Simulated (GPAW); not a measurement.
The system is SrFeO3.

```
Sr Fe O
1.0
     3.82881    0.00000    0.00000
     0.00000    3.82881    0.00000
     0.00000    0.00000    3.82881
Sr Fe O
1 1 3
Direct
  0.00000 0.00000 0.00000
  0.50000 0.50000 0.50000
  0.50000 0.50000 0.00000
  0.50000 0.00000 0.50000
  0.00000 0.50000 0.50000
```

The cell is a database's computed one.

Base run:

| Property | Result |
| --- | --- |
| Program | GPAW 26.7.0 |
| Functional | PBEsol |
| Potentials or basis | PAW data sets generated in the run's folder for this functional |
| Cutoff | 800 eV |
| Basis | pw |
| k mesh | 5 × 5 × 5 |
| Occupations | fermi-dirac, width 0.05 eV |
| Spin | collinear spin, ferromagnetic start |
| Starting moments | [0.0, 3.0, 0.0, 0.0, 0.0] μB |
| Hubbard terms | Fe d U = 3 eV |

Its results: pressure 2.5 GPa; net moment 4.00 μB per cell; site moments Sr +0.01; Fe +3.60; O +0.07 μB.

After a change of settings the same cell gave: pressure 5.9 GPa; net moment 4.01 μB per cell; site moments Sr +0.00; Fe +3.84; O +0.03 μB. Which change was it?
A. functional from PBEsol to r2SCAN; potentials or basis from PAW data sets generated in the run's folder for this functional to GPAW PAW data sets (gpaw-data 1.2.1)
B. hubbard terms from Fe d U = 3 eV to Fe d U = 6 eV
C. hubbard terms from Fe d U = 3 eV to none
D. functional from PBEsol to LDA; hubbard terms from Fe d U = 3 eV to none

A.

Caveats: a cell with one magnetic atom can't hold antiferromagnetic order, which such compounds often take; the PAW data sets were made with another functional, which shifts forces and pressure a little (some runs).

Not every run made on this cell is shown here.

Wall times with 5 atoms in the input: PBEsol single point, 39 s; PBEsol+U single point (6 runs), 38 to 42 s each; LDA band structure, 2.4 min; r2SCAN+U band structure, 8.5 min. They ran on one thread of Arm Neoverse V2. This isn't a like-for-like benchmark. The hosts were shared, so the times are rough.
